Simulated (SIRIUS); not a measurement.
# NbC (Niobocarbide) (Fm-3m) in SIRIUS: reference runs

How does NbC (Niobocarbide) come out in PBE? The cell is run as given.

Program: SIRIUS 7.10.0. These are calculated values, not measurements. Logs are shortened: lines on timing, memory, paths and dates and some standing lists are left out, and cuts for length are marked. The log counts tension as positive stress, the text compression.

## Step 1: Starting point

Symmetry: Fm-3m, No. 225, cubic system. The conventional cell has a = 4.469 Å, b = 4.469 Å, c = 4.469 Å, α = 90.00°, β = 90.00°, γ = 90.00°. Nb (site symmetry m-3m) has 6 C at 2.23 Å as nearest neighbours. C (site symmetry m-3m) is surrounded by 6 Nb at 2.23 Å.

## Step 2: Single point, PBE

sirius.json reads:

```json
{
  "control": {
    "processing_unit": "cpu",
    "verbosity": 2,
    "num_bands_to_print": 16,
    "print_forces": true,
    "print_stress": true
  },
  "parameters": {
    "electronic_structure_method": "pseudopotential",
    "xc_functionals": ["XC_GGA_X_PBE", "XC_GGA_C_PBE"],
    "gk_cutoff": 9.1,
    "pw_cutoff": 18.2,
    "ngridk": [10, 10, 10],
    "shiftk": [0, 0, 0],
    "smearing": "fermi_dirac",
    "smearing_width": 0.0018374661,
    "num_bands": 16,
    "num_mag_dims": 0,
    "num_dft_iter": 100,
    "energy_tol": 1e-08,
    "density_tol": 1e-06
  },
  "iterative_solver": {
    "type": "davidson",
    "min_tolerance": 1e-10
  },
  "mixer": {
    "type": "anderson",
    "beta": 0.7,
    "max_history": 8
  },
  "settings": {
    "tol_ne": 1e-10
  },
  "unit_cell": {
    "lattice_vectors": [
      [0.0, 4.222687511783, 4.222687511783],
      [4.222687511783, 0.0, 4.222687511783],
      [4.222687511783, 4.222687511783, 0.0]
    ],
    "atom_coordinate_units": "lattice",
    "atom_types": ["Nb", "C"],
    "atom_files": {
      "C": "C.json",
      "Nb": "Nb.json"
    },
    "atoms": {
      "Nb": [
        [0.0, 0.0, 0.0]
      ],
      "C": [
        [0.5, 0.5, 0.5]
      ]
    }
  }
}
```

Potentials or basis: PseudoDojo 0.4.1 PBE standard (scalar relativistic).

Command:

```console
$ upf_to_json C.upf
$ upf_to_json Nb.upf
$ OMP_NUM_THREADS=1 sirius.scf --input=sirius.json --output=out.json --task=0
```

What it wrote:

```text
[info] SIRIUS version : 7.10.0
[info] number of MPI ranks           : 1
[info] MPI grid                      : 1 1
[info] maximum number of OMP threads : 1
[fft] FFT context for density and potential
[fft] =====================================
[fft]   comm size                             : 1
[fft]   plane wave cutoff                     : 18.2
[fft]   grid size                             : 40 40 40   total : 64000
[fft]   grid limits                           : -19 20   -19 20   -19 20
[fft]   number of G-vectors within the cutoff : 7677
[fft]   local number of G-vectors             : 7677
[fft]   number of G-shells                    : 444
[fft] FFT context for coarse grid
[fft] =====================================
[fft]   comm size                             : 1
[fft]   plane wave cutoff                     : 18.2
[fft]   grid size                             : 40 40 40   total : 64000
[fft]   grid limits                           : -19 20   -19 20   -19 20
[fft]   number of G-vectors within the cutoff : 7677
[fft]   local number of G-vectors             : 7677
[fft]   number of G-shells                    : 444
[unit cell] lattice vectors
[unit cell]   a1 :       0.0000000000      4.2226875118      4.2226875118
[unit cell]   a2 :       4.2226875118      0.0000000000      4.2226875118
[unit cell]   a3 :       4.2226875118      4.2226875118      0.0000000000
[unit cell] reciprocal lattice vectors
[unit cell]   b1 :      -0.7439794313      0.7439794313      0.7439794313
[unit cell]   b2 :       0.7439794313     -0.7439794313      0.7439794313
[unit cell]   b3 :       0.7439794313      0.7439794313     -0.7439794313
[unit cell] unit cell volume :       150.59024063 [a.u.^3]
[unit cell] 1/sqrt(omega)    :         0.08148949
[unit cell] MT volume        :         0.00000000 ( 0.00%)
[unit cell] IT volume        :       150.59024063 (100.00%)
[unit cell] number of atom types : 2
[unit cell] type id : 0 symbol : Nb mt_radius :  16.790000 num_atoms : 1
[unit cell] type id : 1 symbol :  C mt_radius :  12.470000 num_atoms : 1
[unit cell] total number of atoms : 2
[unit cell] number of symmetry classes : 2
[unit cell] number of PAW atoms : 0
[unit cell] atom id  type id  class id             position                      vector_field
[unit cell] ------------------------------------------------------------------------------------------
[unit cell]      0        0        0      0.00000   0.00000   0.00000      0.00000   0.00000   0.00000
[unit cell]      1        1        1      0.50000   0.50000   0.50000      0.00000   0.00000   0.00000
[unit cell] atom id         position (Cartesian, a.u.)
[unit cell] ---------------------------------------------
[unit cell]      0       0.000000    0.000000    0.000000
[unit cell]      1       4.222688    4.222688    4.222688
[unit cell] class id : 0 atom id : 0
[unit cell] class id : 1 atom id : 1
[unit cell] minimum bond length:     4.222688
[unit cell] total number of pseudo wave-functions: 14
[sym] space group number   : 225
[sym] international symbol : Fm-3m
[sym] Hall symbol          : -F 4 2 3
[sym] space group transformation matrix :
[sym]   0.0000  0.5000  0.5000
[sym]   0.5000  0.0000  0.5000
[sym]   0.5000  0.5000  0.0000
[sym] space group origin shift :
[sym]   0.0000  0.0000  0.0000
[sym] number of space group operations  : 48
[sym] number of magnetic group operations : 48
[sym] metric tensor error: 0.0000e+00
[sym] rotation matrix error: 2.9255e-17
[sym] symmetry operations
[... list of symmetry operations ...]
[atom type] label          : Nb
[atom type] --------------------------------------------------------------------------------
[atom type] symbol         : Nb
[atom type] name           :
[atom type] zn             : 13
[atom type] mass           : 0
[... 361 lines left out ...]
[find] bands are converged : true
[find] iterative solver converged : false
[find] +------------------------------+
[find] | SCF iteration  21 out of 100|
[find] +------------------------------+
[diagonalize] iterative solver tolerance (occupied, empty): 1.1691e-10 1.1691e-10
[diagonalize] average number of iterations: 1.70213
[diagonalize] Lowest band energies
[diagonalize] ik:    0   -1.351153   -0.459057   -0.459057   -0.459057    0.203649    0.649393    0.649393    0.649393    0.689632    0.689632    0.689632    0.710736    0.710736    0.978238    1.066825    1.515442
[diagonalize] ik:    1   -1.350781   -0.462195   -0.459348   -0.459348    0.212868    0.613615    0.626887    0.626887    0.667647    0.667647    0.708016    0.773549    0.773549    0.994702    1.088677    1.452264
[diagonalize] ik:    2   -1.349801   -0.470212   -0.460108   -0.460108    0.238450    0.555551    0.577731    0.577731    0.689497    0.689497    0.728808    0.852953    0.852953    1.026008    1.137839    1.377585
[diagonalize] ik:    3   -1.348582   -0.479758   -0.461040   -0.461040    0.275007    0.497271    0.539999    0.539999    0.724369    0.724369    0.755174    0.931615    0.931615    1.019542    1.184195    1.279626
[diagonalize] ik:    4   -1.347589   -0.487216   -0.461788   -0.461788    0.314701    0.446409    0.516821    0.516821    0.759719    0.759719    0.794825    0.958409    0.996595    0.996595    1.195927    1.195927
[diagonalize] ...
[diagonalize] ik:   42   -1.346071   -0.479187   -0.478378   -0.467096    0.287312    0.498563    0.538266    0.549474    0.721494    0.770871    0.821366    0.900640    0.925656    1.145353    1.149571    1.196234
[diagonalize] ik:   43   -1.345901   -0.484603   -0.471233   -0.469817    0.261512    0.538673    0.550546    0.595783    0.673065    0.809634    0.816272    0.818774    0.929281    1.098553    1.141646    1.279808
[diagonalize] ik:   44   -1.346228   -0.481419   -0.474247   -0.467583    0.285906    0.502027    0.535726    0.547652    0.719778    0.779298    0.820494    0.867649    0.949594    1.119139    1.185221    1.187698
[diagonalize] ik:   45   -1.346023   -0.480009   -0.476531   -0.468579    0.286556    0.505821    0.535873    0.544784    0.749904    0.750668    0.818164    0.906123    0.906152    1.141699    1.181831    1.199481
[diagonalize] ik:   46   -1.345898   -0.480545   -0.475439   -0.470155    0.278836    0.534759    0.536200    0.540229    0.725706    0.779361    0.816439    0.872658    0.908588    1.155529    1.176069    1.205666
[find] Charges and magnetic moments
[find] --------------------------------------------------------------------------------
[find] total charge          : 17.000000
[find] Energy
[find] --------------------------------------------------------------------------------
[find] valence_eval_sum               :      -1.09980774
[find] <rho|V^{XC}>                   :     -12.24926128
[find] <rho|E^{XC}>                   :     -15.22152247
[find] <mag|B^{XC}>                   :       0.00000000
[find] <rho|V^{H}>                    :      14.70282461
[find] one-electron contribution      :      -3.55337107 (Ha),      -7.10674214 (Ry)
[find] hartree contribution           :       7.35141231
[find] xc contribution                :     -15.22152247
[find] ewald contribution             :     -56.92652494
[find] PAW contribution               :       0.00000000
[find] smearing (-TS)                 :      -0.00010431
[find] SCF correction                 :      -0.00000010
[find] Total energy                   :     -68.35000626 (Ha),    -136.70001252 (Ry)
[find] Free energy (E-TS)             :     -68.35011057 (Ha),    -136.70022114 (Ry)
[find] band gap (eV)                  :       0.00000000
[find] Efermi                         :       0.69524815
[find] iteration : 21, RMS : 6.104146165672e-10, energy difference : 1.563194018672e-13
[find] Hartree energy of density residual : 1.897304534133e-16
[find] bands are converged : true
[find] iterative solver converged : true
[find] converged after 22 SCF iterations!
[find] Charges and magnetic moments
[find] --------------------------------------------------------------------------------
[find] total charge          : 17.000000
[find] Energy
[find] --------------------------------------------------------------------------------
[find] valence_eval_sum               :      -1.09980774
[find] <rho|V^{XC}>                   :     -12.24926128
[find] <rho|E^{XC}>                   :     -15.22152247
[find] <mag|B^{XC}>                   :       0.00000000
[find] <rho|V^{H}>                    :      14.70282461
[find] one-electron contribution      :      -3.55337107 (Ha),      -7.10674214 (Ry)
[find] hartree contribution           :       7.35141231
[find] xc contribution                :     -15.22152247
[find] ewald contribution             :     -56.92652494
[find] PAW contribution               :       0.00000000
[find] smearing (-TS)                 :      -0.00010431
[find] SCF correction                 :      -0.00000010
[find] Total energy                   :     -68.35000626 (Ha),    -136.70001252 (Ry)
[find] Free energy (E-TS)             :     -68.35011057 (Ha),    -136.70022114 (Ry)
[find] band gap (eV)                  :       0.00000000
[find] Efermi                         :       0.69524815
[ground_state] === stress tensor components [kbar] ===
[ground_state] === stress_kin ===
[ground_state] -28832.461447    0.000000   -0.000000
[ground_state]     0.000000-28832.461447   -0.000000
[ground_state]    -0.000000   -0.000000-28832.461447
[ground_state] === stress_har ===
[ground_state] -4787.516731    0.000000    0.000000
[ground_state]     0.000000-4787.516731   -0.000000
[ground_state]     0.000000   -0.000000-4787.516731
[ground_state] === stress_ewald ===
[ground_state] 37072.698305   -0.000000   -0.000000
[ground_state]    -0.00000037072.698305    0.000000
[ground_state]    -0.000000    0.00000037072.698305
[ground_state] === stress_vloc ===
[ground_state] 10004.279096   -0.000000    0.000000
[ground_state]    -0.00000010004.279096    0.000000
[ground_state]     0.000000    0.00000010004.279096
[ground_state] === stress_xc ===
[ground_state] -5547.086548    0.000000    0.000000
[ground_state]     0.000000-5547.086548   -0.000000
[ground_state]     0.000000   -0.000000-5547.086548
[ground_state] === stress_core ===
[ground_state] 13093.824935   -0.000000   -0.000000
[ground_state]    -0.00000013093.824935    0.000000
[ground_state]    -0.000000    0.00000013093.824935
[ground_state] === stress_nonloc ===
[ground_state] -21037.922914    0.000000   -0.000000
[ground_state]     0.000000-21037.922914   -0.000000
[ground_state]    -0.000000   -0.000000-21037.922914
[ground_state] === stress_us_nl ===
[ground_state] -21037.922914    0.000000   -0.000000
[ground_state]     0.000000-21037.922914   -0.000000
[ground_state]    -0.000000   -0.000000-21037.922914
[ground_state] === stress_total ===
[ground_state]   -34.185304   -0.000000   -0.000000
[ground_state]    -0.000000  -34.185304    0.000000
[ground_state]    -0.000000    0.000000  -34.185304
[ground_state] ==== total Forces in Ha/bohr =====
[ground_state] atom:    0, force:       0.0000000      0.0000000      0.0000000
[ground_state] atom:    1, force:       0.0000000      0.0000000      0.0000000
[ground_state] ==== ultrasoft contribution from Qij =====
[ground_state] atom:    0, force:       0.0000000      0.0000000      0.0000000
[ground_state] atom:    1, force:       0.0000000      0.0000000      0.0000000
[ground_state] ==== non-local contribution from Beta-projector =====
[ground_state] atom:    0, force:       0.0000000      0.0000000      0.0000000
[ground_state] atom:    1, force:       0.0000000      0.0000000      0.0000000
[ground_state] ==== contribution from local potential =====
[ground_state] atom:    0, force:       0.0000000      0.0000000      0.0000000
[ground_state] atom:    1, force:       0.0000000      0.0000000      0.0000000
[ground_state] ==== contribution from core density =====
[ground_state] atom:    0, force:       0.0000000      0.0000000      0.0000000
[ground_state] atom:    1, force:       0.0000000      0.0000000      0.0000000
[ground_state] ==== Ewald forces from ions =====
[ground_state] atom:    0, force:       0.0000000      0.0000000      0.0000000
[ground_state] atom:    1, force:       0.0000000      0.0000000      0.0000000
[~DFT_ground_state] local op. applied: 32168
[~DFT_ground_state] evp. work count: 7640.8
[~DFT_ground_state] number of iterative solver steps: 1953
```

Wall time 44 s (1 thread of Arm Neoverse V2, shared host); peak memory 0.26 GiB.

Results:

| Quantity | Value |
| --- | --- |
| Free energy | -1859.9013 eV |
| Pressure | 3.4 GPa |
| Band gap on the k mesh | none (metal or under the smearing width) |
